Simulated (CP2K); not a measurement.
A run of CP2K 2026.2:

hfte2_scf.inp

```
&GLOBAL
  PROJECT hfte2_scf
  RUN_TYPE ENERGY_FORCE
  PRINT_LEVEL LOW
&END GLOBAL
&FORCE_EVAL
  METHOD QS
  STRESS_TENSOR ANALYTICAL
  &DFT
    BASIS_SET_FILE_NAME BASIS_MOLOPT
    POTENTIAL_FILE_NAME GTH_POTENTIALS
    &MGRID
      CUTOFF 500
      REL_CUTOFF 60
      NGRIDS 5
    &END MGRID
    &QS
      METHOD GPW
      EPS_DEFAULT 1.0E-9
    &END QS
    &KPOINTS
      SCHEME MONKHORST-PACK 8 8 4
      GAMMA_CENTERED T
      SYMMETRY T
      SYMMETRY_BACKEND SPGLIB
    &END KPOINTS
    &SCF
      SCF_GUESS ATOMIC
      EPS_SCF 1.0E-6
      MAX_SCF 100
      ADDED_MOS 6
      CHOLESKY OFF
      EPS_EIGVAL 1.0E-7
      &DIAGONALIZATION ON
        ALGORITHM STANDARD
      &END DIAGONALIZATION
      &MIXING ON
        METHOD BROYDEN_MIXING
        ALPHA 0.4
        BETA 1.5
        NBUFFER 8
      &END MIXING
      &SMEAR ON
        METHOD FERMI_DIRAC
        ELECTRONIC_TEMPERATURE 580.23
      &END SMEAR
    &END SCF
    &XC
      &XC_FUNCTIONAL
        &GGA_X_PBE
        &END GGA_X_PBE
        &GGA_C_PBE
        &END GGA_C_PBE
      &END XC_FUNCTIONAL
    &END XC
    &PRINT
      &KPOINTS ON
      &END KPOINTS
      &MULLIKEN ON
      &END MULLIKEN
      &MO ON
        ENERGIES T
        OCCUPATION_NUMBERS T
        &EACH
          QS_SCF 0
        &END EACH
        ADD_LAST NUMERIC
      &END MO
    &END PRINT
  &END DFT
  &SUBSYS
    &CELL
      A 3.9924001523 0.0000000000 0.0000000000
      B -1.9962000762 3.4575199540 0.0000000000
      C 0.0000000000 0.0000000000 7.0323627100
      PERIODIC XYZ
    &END CELL
    &COORD
      SCALED
      Hf  0.0000000000 0.0000000000 0.0000000000
      Te  0.6666666667 0.3333333333 0.7526993500
      Te  0.3333333333 0.6666666667 0.2473006500
    &END COORD
    &KIND Hf
      BASIS_SET SZV-MOLOPT-SR-GTH-q12
      POTENTIAL GTH-PBE-q12
    &END KIND
    &KIND Te
      BASIS_SET SZV-MOLOPT-SR-GTH-q6
      POTENTIAL GTH-PBE-q6
    &END KIND
    &PRINT
      &ATOMIC_COORDINATES ON
      &END ATOMIC_COORDINATES
      &CELL ON
      &END CELL
    &END PRINT
  &END SUBSYS
  &PRINT
    &FORCES ON
    &END FORCES
    &STRESS_TENSOR ON
    &END STRESS_TENSOR
  &END PRINT
&END FORCE_EVAL
```

Potentials or basis: GTH_POTENTIALS Hf GTH-PBE-q12, Te GTH-PBE-q6; SZV-MOLOPT-SR-GTH basis.

The run is started by

```console
$ OMP_NUM_THREADS=1 cp2k.psmp -i hfte2_scf.inp -o hfte2_scf.out
```

Hardware: 1 thread of Arm Neoverse V2, on a shared host.

Task: Estimate the wall time of this run.

Result: Run time: 9.4 s on 1 thread of Arm Neoverse V2, with other jobs on the host, peak memory 0.32 GiB. Counts: scf iterations 16, k points 35, basis 18, bands 18, force evaluations 1.
